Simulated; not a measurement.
Crystal: GaAs.

```
As Ga
1.0
     2.67506    0.00000    0.00000
     0.00000    5.26948    0.00000
     0.00000    0.00000    2.82210
As Ga
1 1
Direct
  0.00000 0.00000 0.00061
  0.00000 0.50000 0.64939
```

Measurements of this composition are mostly on another form, of space group No. 216.

Base run:

- Program: an electronic-structure code
- Functional: PBE
- Potentials or basis: built-in PAW
- Cutoff: 420 eV (not typed: the program's choice for these potentials)
- k mesh: 10 × 5 × 9
- Occupations: fermi-dirac, width 0.05 eV
- Spin: no spin polarisation

Its results: band gap on the k mesh none (metal or under the smearing width); pressure -0.1 GPa; largest force 0.061 eV/Å.

Q: The run is repeated on the same cell with these changes: functional from PBE to PBEsol. What comes out?

A: Band gap on the k mesh none (metal or under the smearing width); pressure -3.6 GPa; largest force 0.073 eV/Å.

PBEsol binds more tightly than PBE, so the same cell stands under less pressure.

Caveats: the PAW data sets come from PBE, with cores solved anew for the run's functional, which leaves a small shift of forces and pressure (some runs).

Wall times with 2 atoms in the input: PBEsol band structure, 4.2 s; PBE band structure, 4.2 s. They ran on 2 threads of Intel Xeon Platinum 8488C (Sapphire Rapids). The times give a sense of scale, and aren't a controlled comparison. The hosts were shared with other jobs. The program was a development build.
